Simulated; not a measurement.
TlI, DFT, LDA, all-electron PAW with datasets made for the crystal, scalar-relativistic, run on 1 thread of Arm Neoverse V2 on a shared host.

The cell is COD entry 9008795, as deposited and not checked against the literature; nothing was relaxed. The listed cell was then made from it by scaling, straining or moving an atom.

Command: `dft run input.yaml --threads 1 --pin off --max-ram 3072MiB --backend cpu --events-out ev --progress --plain --runs-dir out`

```yaml
crystal:
  lattice:
    - [4.198, 0.0, 0.0]
    - [0.0, 4.198, 0.0]
    - [0.0, 0.0, 4.28196]
  atoms:
    - { symbol: Tl, position: [0.0, 0.0, 0.0] }
    - { symbol: I, position: [0.5, 0.5, 0.5] }
kpoints:
  mp_grid: { grid: [6, 6, 6] }
scf:
  occupations: { method: fermi_dirac, width: 0.03 }
hamiltonian:
  xc: lda
  pseudopotentials: { kind: all_electron, datasets: crystal }
output:
  forces: true
  stress: true
  eigenvalues: true
  efg: { contact_densities: true }
```

(1) How large is the problem that the program sets up?

(2) Estimate the wall time and the peak memory.

(3) And the same cell and mesh by PAW with the default files, asked for forces, stress, eigenvalues, efg, write_density, write_potential, elf, on the same hardware?

## Answers

(1) 40 irreducible k-points, 627 plane waves at Γ, 14 bands.

(2) 6.4 s of wall time for 8 SCF iterations, with a peak of 0.47 GiB. Times on shared machines scatter by tens of per cent.

(3) 6.7 s, peak memory 0.41 GiB.
